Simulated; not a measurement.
Ca3Hg under changes of volume

One of the cells (33.166 Å³/atom); the others are scaled copies at fixed shape and fractional positions:

```
Hg Ca
1.0
     5.10018    0.00000    0.00000
     0.00000    5.10018    0.00000
     0.00000    0.00000    5.10018
Hg Ca
1 3
Cartesian
  2.5501 2.5501 2.5501
  0.0000 2.5501 0.0000
  0.0000 0.0000 2.5501
  2.5501 0.0000 0.0000
```

The cell comes from a database or a generator and needn't be the stable form of this composition.

| Property | Result |
| --- | --- |
| Program | unnamed code |
| Functional | PBE |
| Potentials or basis | built-in PAW |
| Cutoff | 420 eV (not typed: the program's choice for these potentials) |
| k mesh | 5 × 5 × 5 |
| Occupations | fermi-dirac, width 0.05 eV |
| Spin | no spin polarisation |

```csv
volume (Å³/atom),energy over the lowest point (meV/atom),pressure (GPa)
31.176,?,?
31.840,2.66,0.8
32.503,0.36,0.3
33.166,0.00,-0.1
33.830,1.38,-0.5
34.493,4.33,-0.9
35.156,8.71,-1.2
```

Problem. What does the run at 31.176 Å³/atom give?

Solution. Energy over the lowest point 7.12 meV/atom; pressure 1.4 GPa.

Worked out: A Birch-Murnaghan fit of order 3 (a polynomial in V^(-2/3)) to the other rows has its minimum at 32.96 Å³/atom with B0 = V·E''(V) = 22 GPa and B' = 4.1. It gives 7.10 meV/atom at 31.176 Å³/atom, against the run's 7.12, and -dE/dV = 1.3 GPa, against 1.4.

Energies are extrapolated to zero smearing.

Timing: 7 timed runs behind this (PBE single point; inputs of 4 atoms) needed 0.94 to 1.3 s of wall time each (median 1.1 s), on 2 threads of Arm Neoverse V2. Launch command: `dft run input.yaml --threads 2 --pin off --max-ram 5120MiB --backend cpu --events-out ev --progress --plain --runs-dir out`. The hosts were shared, so the times are rough. The program was a development build.
